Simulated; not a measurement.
# WO3: a single-point run

The task is a single-point run on WO3. The structure is shown as the input types it.

Method: density functional or hybrid calculation with the settings of its input, plane waves (as first typed).

1 further run of the same task is left out (it didn't finish).

## Step 1: The structure to begin with

It takes space group Pm-3m (No. 221, cubic). Conventional cell: a = 3.796 Å, b = 3.796 Å, c = 3.796 Å, α = 90.00°, β = 90.00°, γ = 90.00°. Around W (site symmetry m-3m) lie 6 O at 1.90 Å. O (site symmetry 4/mmm) is surrounded by 2 W at 1.90 Å.

As a file:

```
W O
1.0
     3.79643    0.00000    0.00000
     0.00000    3.79643    0.00000
     0.00000    0.00000    3.79643
W O
1 3
Direct
  0.00000 0.00000 0.00000
  0.00000 0.00000 0.50000
  0.00000 0.50000 0.00000
  0.50000 0.00000 0.00000
```

## Step 2: The run

Input file input.yaml:

```yaml
crystal:
  lattice:
    - [3.7964302104, 0.0, 0.0]
    - [0.0, 3.7964302104, 0.0]
    - [0.0, 0.0, 3.7964302104]
  atoms:
    - { symbol: W, position: [0.0, 0.0, 0.0] }
    - { symbol: O, position: [0.0, 0.0, 0.5] }
    - { symbol: O, position: [0.0, 0.5, 0.0] }
    - { symbol: O, position: [0.5, 0.0, 0.0] }
kpoints:
  mp_grid: { grid: [4, 4, 4] }
hamiltonian:
  xc: r2scan
scf:
  occupations: { method: fixed }
  n_extra_bands: 5
  max_iter: 98
output:
  forces: true
  stress: true
  eigenvalues: true
basis:
  ecutwfc: 40
```

Launch:

```bash
dft run input.yaml --threads 4 --pin off --max-ram 4608MiB --backend cpu --events-out ev --progress --plain --runs-dir out
```

**Question.** How will this run end, and is anything wrong with its input?

This run ends as converged, with warnings (band overlap at count, cutoff below recommended, metallic iterate). It gives a pressure of -1228 GPa, which is large.

Look at the input: basis.ecutwfc is 40. The cutoff lies far under what these potentials need. The potentials' recommended cutoff is 500 eV.

To check: delete basis.ecutwfc (the default then holds).

Run times: of two timed runs behind this (inputs of 4 atoms), the shorter needed 0.56 s of wall time and the longer 1.1 s, on 4 threads of AMD EPYC 7R43 (Zen 3). For example: r2SCAN single point, 1.1 s. The hosts were shared with other jobs. The program was a development build.
